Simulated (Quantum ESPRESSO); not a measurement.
# FeSi2 (Linzhiite) (P4/mmm) in Quantum ESPRESSO: further runs

One crystal, FeSi2 (Linzhiite), is run at these levels: PBE; tasks: phonons.

All numbers are computed with Quantum ESPRESSO 7.5; they aren't measurements. Logs are shortened: lines on timing, memory, paths and dates and some standing lists are left out, and cuts for length are marked.

**1. Starting point**

Symmetry: P4/mmm, No. 123, tetragonal system. The conventional cell has a = 2.684 Å, b = 2.684 Å, c = 5.128 Å, α = 90.00°, β = 90.00°, γ = 90.00°. Fe (site symmetry 4/mmm) has 8 Si at 2.35 Å and 4 Fe at 2.68 Å as nearest neighbours. Around Si (site symmetry 4mm) lie 4 Fe at 2.35 Å and 5 Si at 2.36 to 2.68 Å.

**2. Phonons, PBE, collinear spin, ferromagnetic start**

File pw.in:

```
&CONTROL
  calculation = 'scf'
  prefix = 'pwscf'
  outdir = './tmp'
  pseudo_dir = './pseudo'
  tprnfor = .true.
  tstress = .true.
  disk_io = 'low'
/
&SYSTEM
  ibrav = 0
  nat = 3
  ntyp = 2
  ecutwfc = 45
  ecutrho = 360
  nbnd = 22
  occupations = 'smearing'
  smearing = 'fd'
  degauss = 0.00367493
  nspin = 2
  starting_magnetization(1) = 0.1875
  starting_magnetization(2) = 0
/
&ELECTRONS
  conv_thr = 6d-10
  electron_maxstep = 120
  mixing_beta = 0.3
/
ATOMIC_SPECIES
Fe    55.8450 fe_pbe_v1.5.uspp.F.UPF
Si    28.0850 si_pbe_v1.uspp.F.UPF
CELL_PARAMETERS angstrom
   2.6840000000    0.0000000000    0.0000000000
   0.0000000000    2.6840000000    0.0000000000
   0.0000000000    0.0000000000    5.1280000000
ATOMIC_POSITIONS angstrom
Fe     0.0000000000    0.0000000000    0.0000000000
Si     1.3420000000    1.3420000000    3.7434400000
Si     1.3420000000    1.3420000000    1.3845600000
K_POINTS automatic
6 6 2 1 1 1
```

File relax.in:

```
&CONTROL
  calculation = 'vc-relax'
  prefix = 'pwscf'
  outdir = './tmp'
  pseudo_dir = './pseudo'
  tprnfor = .true.
  tstress = .true.
  disk_io = 'low'
  nstep = 40
  forc_conv_thr = 0.0001
  etot_conv_thr = 1d-06
/
&SYSTEM
  ibrav = 0
  nat = 3
  ntyp = 2
  ecutwfc = 45
  ecutrho = 360
  nbnd = 22
  occupations = 'smearing'
  smearing = 'fd'
  degauss = 0.00367493
  nspin = 2
  starting_magnetization(1) = 0.1875
  starting_magnetization(2) = 0
/
&ELECTRONS
  conv_thr = 6d-10
  electron_maxstep = 120
  mixing_beta = 0.3
/
&IONS
  ion_dynamics = 'bfgs'
/
&CELL
  cell_dynamics = 'bfgs'
  press = 0
  press_conv_thr = 0.2
/
ATOMIC_SPECIES
Fe    55.8450 fe_pbe_v1.5.uspp.F.UPF
Si    28.0850 si_pbe_v1.uspp.F.UPF
CELL_PARAMETERS angstrom
   2.6840000000    0.0000000000    0.0000000000
   0.0000000000    2.6840000000    0.0000000000
   0.0000000000    0.0000000000    5.1280000000
ATOMIC_POSITIONS angstrom
Fe     0.0000000000    0.0000000000    0.0000000000
Si     1.3420000000    1.3420000000    3.7434400000
Si     1.3420000000    1.3420000000    1.3845600000
K_POINTS automatic
6 6 2 1 1 1
```

File gamma.in:

```
&CONTROL
  calculation = 'bands'
  prefix = 'pwscf'
  outdir = './tmp'
  pseudo_dir = './pseudo'
  disk_io = 'low'
  verbosity = 'high'
/
&SYSTEM
  ibrav = 0
  nat = 3
  ntyp = 2
  ecutwfc = 45
  ecutrho = 360
  nbnd = 22
  occupations = 'smearing'
  smearing = 'fd'
  degauss = 0.00367493
  nspin = 2
  starting_magnetization(1) = 0.1875
  starting_magnetization(2) = 0
/
&ELECTRONS
  conv_thr = 1d-08
  electron_maxstep = 120
  mixing_beta = 0.3
  diago_full_acc = .true.
/
ATOMIC_SPECIES
Fe    55.8450 fe_pbe_v1.5.uspp.F.UPF
Si    28.0850 si_pbe_v1.uspp.F.UPF
CELL_PARAMETERS angstrom
   2.7144495719    0.0000000000    0.0000000000
   0.0000000000    2.7144495719    0.0000000000
   0.0000000000    0.0000000000    5.1137657101
ATOMIC_POSITIONS angstrom
Fe     0.0000000000    0.0000000000    0.0000000000
Si     1.3572247860    1.3572247860    3.7301310087
Si     1.3572247860    1.3572247860    1.3836347014
K_POINTS crystal
1
0.0 0.0 0.0 1
```

File scf2.in:

```
&CONTROL
  calculation = 'scf'
  prefix = 'pwscf'
  outdir = './tmp'
  pseudo_dir = './pseudo'
  tprnfor = .true.
  tstress = .true.
  disk_io = 'low'
/
&SYSTEM
  ibrav = 0
  nat = 3
  ntyp = 2
  ecutwfc = 45
  ecutrho = 360
  nbnd = 22
  occupations = 'fixed'
  nspin = 2
  starting_magnetization(1) = 0.1875
  starting_magnetization(2) = 0
  tot_magnetization = 0
/
&ELECTRONS
  conv_thr = 1d-13
  electron_maxstep = 120
  mixing_beta = 0.3
  startingpot = 'file'
/
ATOMIC_SPECIES
Fe    55.8450 fe_pbe_v1.5.uspp.F.UPF
Si    28.0850 si_pbe_v1.uspp.F.UPF
CELL_PARAMETERS angstrom
   2.7144495719    0.0000000000    0.0000000000
   0.0000000000    2.7144495719    0.0000000000
   0.0000000000    0.0000000000    5.1137657101
ATOMIC_POSITIONS angstrom
Fe     0.0000000000    0.0000000000    0.0000000000
Si     1.3572247860    1.3572247860    3.7301310087
Si     1.3572247860    1.3572247860    1.3836347014
K_POINTS automatic
6 6 2 1 1 1
```

File ph.in:

```
phonons of FeSi2
&INPUTPH
  prefix = 'pwscf'
  outdir = './tmp'
  tr2_ph = 1d-16
  fildyn = 'dyn'
  niter_ph = 60
  alpha_mix(1) = 0.7
  epsil = .true.
/
0.0000000000 0.0000000000 0.0000000000
```

File dynmat.in:

```
&INPUT
  fildyn = 'dyn'
  asr = 'crystal'
  lperm = .true.
  filout = 'dynmat.disp'
  fileig = 'dynmat.eig'
/
```

File dynmat_lo.in:

```
&INPUT
  fildyn = 'dyn'
  asr = 'crystal'
  filout = 'dynmat_lo.disp'
  fileig = 'dynmat_lo.eig'
  q(1) = 0
  q(2) = 0
  q(3) = 1
/
```

Potentials or basis: GBRV 1.5 PBE.

The run is started by

```console
$ OMP_NUM_THREADS=1 pw.x -in pw.in > pw.out
$ OMP_NUM_THREADS=1 pw.x -in relax.in > relax.out
$ OMP_NUM_THREADS=1 pw.x -in gamma.in > gamma.out
$ OMP_NUM_THREADS=1 pw.x -in scf2.in > scf2.out
$ OMP_NUM_THREADS=1 ph.x -in ph.in > ph.out
$ OMP_NUM_THREADS=1 dynmat.x -in dynmat.in > dynmat.out
$ OMP_NUM_THREADS=1 dynmat.x -in dynmat_lo.in > dynmat_lo.out
```

pw.out:

```text
This program is part of the open-source Quantum ESPRESSO suite
     for quantum simulation of materials; please cite
[... 9 lines left out ...]
     --------------------
     sticks:   dense  smooth     PW     G-vecs:    dense   smooth      PW
     Sum         749     373    113                28807    10117    1735

     Using Slab Decomposition

     bravais-lattice index     =            0
     lattice parameter (alat)  =       5.0720  a.u.
     unit-cell volume          =     249.2927 (a.u.)^3
     number of atoms/cell      =            3
     number of atomic types    =            2
     number of electrons       =        24.00
     number of Kohn-Sham states=           22
     kinetic-energy cutoff     =      45.0000  Ry
     charge density cutoff     =     360.0000  Ry
     scf convergence threshold =      6.0E-10
     mixing beta               =       0.3000
     number of iterations used =            8  plain     mixing
     Exchange-correlation= SLA  PW   PBE  PBE
                           (   1   4   3   4   0   0   0)

     celldm(1)=   5.072025  celldm(2)=   0.000000  celldm(3)=   0.000000
     celldm(4)=   0.000000  celldm(5)=   0.000000  celldm(6)=   0.000000

     crystal axes: (cart. coord. in units of alat)
               a(1) = (   1.000000   0.000000   0.000000 )
               a(2) = (   0.000000   1.000000   0.000000 )
               a(3) = (   0.000000   0.000000   1.910581 )

     reciprocal axes: (cart. coord. in units 2 pi/alat)
               b(1) = (  1.000000  0.000000  0.000000 )
               b(2) = (  0.000000  1.000000  0.000000 )
               b(3) = (  0.000000  0.000000  0.523401 )

     PseudoPot. # 1 for Fe read from file:
     fe_pbe_v1.5.uspp.F.UPF
     Pseudo is Ultrasoft + core correction, Zval = 16.0
     Generated by new atomic code, or converted to UPF format
     Using radial grid of  861 points,  6 beta functions with:
                l(1) =   0
                l(2) =   0
                l(3) =   1
                l(4) =   1
                l(5) =   2
                l(6) =   2
     Q(r) pseudized with  8 coefficients,  rinner =    1.000   1.000   1.000
                                                       1.000   1.000

     PseudoPot. # 2 for Si read from file:
     si_pbe_v1.uspp.F.UPF
     Pseudo is Ultrasoft + core correction, Zval =  4.0
     Generated by new atomic code, or converted to UPF format
     Using radial grid of  899 points,  6 beta functions with:
                l(1) =   0
                l(2) =   0
                l(3) =   1
                l(4) =   1
                l(5) =   2
                l(6) =   2
     Q(r) pseudized with  8 coefficients,  rinner =    0.900   0.900   0.900
                                                       0.900   0.900

     atomic species   valence    mass     pseudopotential
     Fe               16.00    55.84500     Fe( 1.00)
     Si                4.00    28.08500     Si( 1.00)

     Starting magnetic structure
     atomic species   magnetization
     Fe              0.188
     Si              0.000

     16 Sym. Ops., with inversion, found

   Cartesian axes

     site n.     atom                  positions (alat units)
         1        Fe     tau(   1) = (   0.0000000   0.0000000   0.0000000  )
         2        Si     tau(   2) = (   0.5000000   0.5000000   1.3947243  )
         3        Si     tau(   3) = (   0.5000000   0.5000000   0.5158569  )

     number of k points=     6  Fermi-Dirac smearing, width (Ry)=  0.0037
                       cart. coord. in units 2pi/alat
        k(    1) = (   0.0833333   0.0833333   0.1308502), wk =   0.1111111
        k(    2) = (   0.0833333   0.2500000   0.1308502), wk =   0.2222222
        k(    3) = (   0.0833333   0.4166667   0.1308502), wk =   0.2222222
        k(    4) = (   0.2500000   0.2500000   0.1308502), wk =   0.1111111
        k(    5) = (   0.2500000   0.4166667   0.1308502), wk =   0.2222222
        k(    6) = (   0.4166667   0.4166667   0.1308502), wk =   0.1111111

     Dense  grid:    28807 G-vectors     FFT dimensions: (  32,  32,  60)

     Smooth grid:    10117 G-vectors     FFT dimensions: (  24,  24,  45)

     Check: negative core charge=   -0.000007
     Generating pointlists ...
     new r_m :   0.3611 (alat units)  1.8313 (a.u.) for type    1
     new r_m :   0.3611 (alat units)  1.8313 (a.u.) for type    2

     Initial potential from superposition of free atoms

     starting charge      22.9987, renormalised to      24.0000
     Starting wfcs are   21 randomized atomic wfcs +    1 random wfcs

     Self-consistent Calculation

     iteration #  1     ecut=    45.00 Ry     beta= 0.30
     Davidson diagonalization with overlap
     ethr =  1.00E-02,  avg # of iterations =  5.7

     total energy              =    -269.44944551 Ry
     estimated scf accuracy    <       0.72898498 Ry

     total magnetization       =     1.26 Bohr mag/cell
     absolute magnetization    =     1.69 Bohr mag/cell

     iteration #  2     ecut=    45.00 Ry     beta= 0.30
     Davidson diagonalization with overlap
     ethr =  3.04E-03,  avg # of iterations =  2.0

     total energy              =    -269.48030419 Ry
     estimated scf accuracy    <       0.83410224 Ry

     total magnetization       =     0.88 Bohr mag/cell
     absolute magnetization    =     1.26 Bohr mag/cell

     iteration #  3     ecut=    45.00 Ry     beta= 0.30
     Davidson diagonalization with overlap
     ethr =  3.04E-03,  avg # of iterations =  1.0

     total energy              =    -269.57674339 Ry
     estimated scf accuracy    <       0.14106574 Ry

     total magnetization       =     1.07 Bohr mag/cell
     absolute magnetization    =     1.53 Bohr mag/cell
[... 145 lines left out ...]
     total energy              =    -269.62247665 Ry
     estimated scf accuracy    <       0.00000005 Ry

     total magnetization       =     0.05 Bohr mag/cell
     absolute magnetization    =     0.07 Bohr mag/cell

     iteration # 19     ecut=    45.00 Ry     beta= 0.30
     Davidson diagonalization with overlap
     ethr =  2.24E-10,  avg # of iterations =  1.5

     total energy              =    -269.62247668 Ry
     estimated scf accuracy    <          1.3E-09 Ry

     total magnetization       =     0.05 Bohr mag/cell
     absolute magnetization    =     0.07 Bohr mag/cell

     iteration # 20     ecut=    45.00 Ry     beta= 0.30
     Davidson diagonalization with overlap
     ethr =  5.44E-12,  avg # of iterations =  2.7

     Magnetic moment per site  (integrated on atomic sphere of radius R)
     atom   1 (R=0.361)  charge= 14.4375  magn=  0.0574
     atom   2 (R=0.361)  charge=  1.8467  magn= -0.0016
     atom   3 (R=0.361)  charge=  1.8467  magn= -0.0016

     End of self-consistent calculation

 ------ SPIN UP ------------

          k = 0.0833 0.0833 0.1309 (  1281 PWs)   bands (ev):

   -72.8466 -38.9798 -38.9791 -38.8474   0.8708   3.5482   8.4769  10.6655
    12.2303  12.4238  12.9630  13.3372  17.6618  18.0278  18.8053  19.9131
    21.1553  23.6834  24.5868  24.9941  26.3460  27.0684

          k = 0.0833 0.2500 0.1309 (  1277 PWs)   bands (ev):

   -72.8411 -39.0386 -38.9740 -38.8408   1.9636   4.4941   9.1715  10.1840
    11.3804  12.1316  12.6611  13.0290  15.0663  16.9591  18.7082  19.6542
    21.3637  22.0724  24.8493  27.0524  27.7556  28.2827

          k = 0.0833 0.4167 0.1309 (  1264 PWs)   bands (ev):

   -72.8357 -39.0974 -38.9686 -38.8342   3.9224   6.0555   7.5674   9.5705
    10.3701  11.7575  12.1996  13.1122  14.6886  15.9293  18.1084  20.0390
    21.3205  23.0628  25.0753  25.4593  26.6191  27.6470

          k = 0.2500 0.2500 0.1309 (  1279 PWs)   bands (ev):

   -72.8357 -39.0337 -39.0309 -38.8344   3.0013   5.3991   9.6205  10.5423
    10.9136  11.3863  12.5339  13.5591  14.7874  16.4133  17.3313  18.2397
    20.1910  22.5601  22.6844  24.2303  26.4883  28.8016

          k = 0.2500 0.4167 0.1309 (  1266 PWs)   bands (ev):

   -72.8303 -39.0902 -39.0260 -38.8280   4.8090   6.8506   8.4099   9.7789
    10.3437  11.9089  12.2772  13.4614  14.7120  16.2098  16.9123  18.8949
    19.1992  20.7276  21.6277  23.2619  24.1685  26.4263

          k = 0.4167 0.4167 0.1309 (  1264 PWs)   bands (ev):

   -72.8250 -39.0833 -39.0826 -38.8218   6.1058   8.0677   9.3066   9.7878
    10.5076  11.0023  12.6090  14.2755  14.4340  15.8258  16.1355  17.2962
    17.8474  19.5100  20.3676  20.4720  23.5681  27.0729

 ------ SPIN DOWN ----------

          k = 0.0833 0.0833 0.1309 (  1281 PWs)   bands (ev):

   -72.7733 -38.8895 -38.8888 -38.8151   0.8701   3.5475   8.4817  10.7575
    12.2580  12.4604  12.9961  13.3749  17.6767  18.0384  18.8097  19.9203
    21.1600  23.6928  24.5855  24.9940  26.3485  27.0795

          k = 0.0833 0.2500 0.1309 (  1277 PWs)   bands (ev):

   -72.7679 -38.9486 -38.8837 -38.8085   1.9631   4.4936   9.1790  10.2366
    11.4030  12.1663  12.6947  13.0663  15.1137  16.9846  18.7173  19.6600
    21.3697  22.0812  24.8499  27.0553  27.7584  28.2848

          k = 0.0833 0.4167 0.1309 (  1264 PWs)   bands (ev):

   -72.7624 -39.0076 -38.8783 -38.8019   3.9220   6.0565   7.5759   9.5839
    10.3768  11.8089  12.2289  13.1540  14.7692  15.9582  18.1262  20.0482
    21.3235  23.0645  25.0798  25.4636  26.6225  27.6494

          k = 0.2500 0.2500 0.1309 (  1279 PWs)   bands (ev):

   -72.7625 -38.9436 -38.9408 -38.8021   3.0007   5.3989   9.6304  10.5807
    10.9517  11.4025  12.5681  13.5802  14.8470  16.4360  17.3604  18.2487
    20.1964  22.5759  22.6885  24.2349  26.4909  28.7995

          k = 0.2500 0.4167 0.1309 (  1266 PWs)   bands (ev):

   -72.7570 -39.0003 -38.9358 -38.7957   4.8083   6.8529   8.4182   9.7915
    10.3600  11.9302  12.3223  13.4947  14.7985  16.2337  16.9271  18.9063
    19.2126  20.7353  21.6318  23.2693  24.1759  26.4334

          k = 0.4167 0.4167 0.1309 (  1264 PWs)   bands (ev):

   -72.7517 -38.9934 -38.9927 -38.7895   6.1059   8.0745   9.3203   9.7957
    10.5161  11.0093  12.6378  14.3927  14.4539  15.8612  16.1365  17.3091
    17.8695  19.5216  20.3819  20.4793  23.5718  27.0808

     the Fermi energy is    14.3958 ev

!    total energy              =    -269.62247669 Ry
     estimated scf accuracy    <          3.5E-10 Ry
     smearing contrib. (-TS)   =      -0.00091364 Ry
     internal energy E=F+TS    =    -269.62156305 Ry

     The total energy is F=E-TS. E is the sum of the following terms:
     one-electron contribution =    -211.03703653 Ry
     hartree contribution      =     118.35955856 Ry
     xc contribution           =     -38.17098561 Ry
     ewald contribution        =    -138.77309946 Ry

     total magnetization       =     0.05 Bohr mag/cell
     absolute magnetization    =     0.07 Bohr mag/cell

     convergence has been achieved in  20 iterations

     Forces acting on atoms (cartesian axes, Ry/au):

     atom    1 type  1   force =     0.00000000    0.00000000    0.00000000
     atom    2 type  2   force =     0.00000000    0.00000000   -0.01136532
     atom    3 type  2   force =     0.00000000    0.00000000    0.01136532

     Total force =     0.016073     Total SCF correction =     0.000020

     Computing stress (Cartesian axis) and pressure

          total   stress  (Ry/bohr**3)                   (kbar)     P=       36.32
   0.00033230   0.00000000   0.00000000           48.88        0.00        0.00
   0.00000000   0.00033230   0.00000000            0.00       48.88        0.00
   0.00000000   0.00000000   0.00007603            0.00        0.00       11.18

=------------------------------------------------------------------------------=
   JOB DONE.
=------------------------------------------------------------------------------=
```

It took 6.6 min on 1 thread of Arm Neoverse V1, shared host; peak memory 0.14 GiB.

What came out:

| Item | Value |
| --- | --- |
| Free energy | -3668.4098 eV |
| Relaxed volume | 12.56 Å³/atom |
| Relaxed cell | a = 2.714 Å, b = 2.714 Å, c = 5.114 Å, α = 90.00°, β = 90.00°, γ = 90.00° |
| Space group after relaxing (to 0.05 Å) | P4/mmm (No. 123) |
| Pressure after relaxing | 0.1 GPa |
| Largest force after relaxing | 0.072 eV/Å |
| Net moment | 0.00 μB per cell |
| Absolute moment | 0.00 μB per cell |
| Valence electrons inside the program's atomic spheres | Fe 14.44; Si 1.85 |
| Highest phonon frequency at Γ, LO-TO splitting left out | 539 cm⁻¹ |

Forces on the atoms (eV/Å):
```
Fe   0.000  0.000  0.000
Si   0.000  0.000  0.072
Si   0.000  0.000 -0.072
```

Stress tensor (GPa, compression positive):
```
 0.52  0.00  0.00
 0.00  0.52  0.00
 0.00  0.00 -0.67
```

Final structure:
```xyz
3
Lattice="2.7144 0.0000 0.0000 0.0000 2.7144 0.0000 0.0000 0.0000 5.1138" Properties=species:S:1:pos:R:3 pbc="T T T"
Fe    0.0000    0.0000    0.0000
Si    1.3572    1.3572    3.7301
Si    1.3572    1.3572    1.3836
```

Phonon frequencies in cm⁻¹ (negative: imaginary):
| q point | frequencies |
| --- | --- |
| (0.000, 0.000, 0.000) | 5 5 5 223 223 285 285 352 539 |

Optical modes at Γ, degenerate ones joined, polar ones without the macroscopic field:
```
cm⁻¹  components  symmetry  active in
 223           2        Eg      Raman
 285           2        Eu         IR
 352           1       A2u         IR
 539           1       A1g      Raman
```

Caveat: the k mesh is coarse (spacing up to 0.61 Å⁻¹), so the values aren't converged; the atoms weren't relaxed first, which shifts the frequencies; the starting moments collapsed, and a magnetic state may lie lower; the gap on the mesh is small and may close between mesh points, in which case fixed occupations spoil the response.

(Part 1 of 2 ends here.)
